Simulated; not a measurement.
Crystal: ZrO2.

```xyz
12
Lattice="5.1487 0.0000 0.0000 0.0000 5.2023 0.0000 -0.8478 0.0000 5.2552" Properties=species:S:1:pos:R:3 pbc="T T T"
Zr    0.8210    2.3946    3.7259
Zr    3.0560    4.9958    4.1568
Zr    3.4799    2.8077    1.5293
Zr    1.2449    0.2065    1.0983
O    -0.3601    0.8766    4.4474
O     4.2372    3.4777    3.4353
O     4.6611    4.3257    0.8077
O     0.0637    1.7246    1.8199
O     1.4816    3.8710    5.1459
O     2.3954    1.2699    2.7369
O     2.8193    1.3313    0.1093
O     1.9055    3.9324    2.5183
```

- Program: an electronic-structure code
- Task: single point
- Functional: PBE
- Potentials or basis: built-in PAW
- Cutoff: 420 eV (not typed: the program's choice for these potentials)
- k mesh: 5 × 5 × 5
- Occupations: fermi-dirac, width 0.05 eV
- Spin: no spin polarisation

On this cell: pressure 4.9 GPa; largest force 0.139 eV/Å; band gap on the k mesh 3.69 eV, indirect (least direct gap 3.75 eV).

The same run follows on a disturbed copy (atoms moved at random, drawn with an rms of 0.05 Å):

```
CELL_PARAMETERS angstrom
5.14870 0.00000 0.00000
0.00000 5.20230 0.00000
-0.84776 0.00000 5.25516
ATOMIC_POSITIONS crystal
Zr 0.27209 0.46094 0.70766
Zr 0.72466 0.95978 0.78699
Zr 0.73566 0.54447 0.29032
Zr 0.27946 0.03798 0.20890
O 0.06237 0.15917 0.84232
O 0.92925 0.66522 0.65365
O 0.92736 0.84025 0.15603
O 0.06389 0.32970 0.34891
O 0.45815 0.75296 0.98770
O 0.55011 0.24035 0.51975
O 0.54967 0.25014 0.02449
O 0.45197 0.75389 0.48110
```

**Question.** What changes?

**Answer.** The energy moves by +14.6 meV/atom; pressure 5.9 GPa; largest force 1.340 eV/Å; band gap on the k mesh 3.83 eV, indirect (least direct gap 3.87 eV).

Forces in eV/Å, atoms in the order of the input:
```
Zr   0.607 -0.430  0.415
Zr  -0.737  0.172  0.142
Zr  -1.180 -0.279 -0.261
Zr   0.180  0.154  0.220
O    0.902  0.820 -0.007
O    0.339 -0.099  0.264
O    0.492 -0.210  0.207
O    0.575 -0.121 -0.094
O   -0.575 -0.996 -0.688
O   -0.245  0.171  0.119
O   -0.050  0.871 -0.304
O   -0.308 -0.054 -0.013
```

Stress tensor (GPa, compression positive):
```
 6.94 -0.21 -0.04
-0.21  6.29 -0.32
-0.04 -0.32  4.55
```

Caveats: odd divisions of the mesh miss points on the zone boundary, where band edges often lie, so the gap on the mesh can be too wide.

A k mesh can miss the band edges.

Of two timed runs behind this (PBE single point; inputs of 12 atoms), the shorter took 4.3 s of wall time and the longer 12 s, on 4 threads of Arm Neoverse V2. Launch command: `dft run input.yaml --threads 4 --pin off --max-ram 11264MiB --backend cpu --events-out ev --progress --plain --runs-dir out`. The hosts were shared with other jobs. The program was a development build.
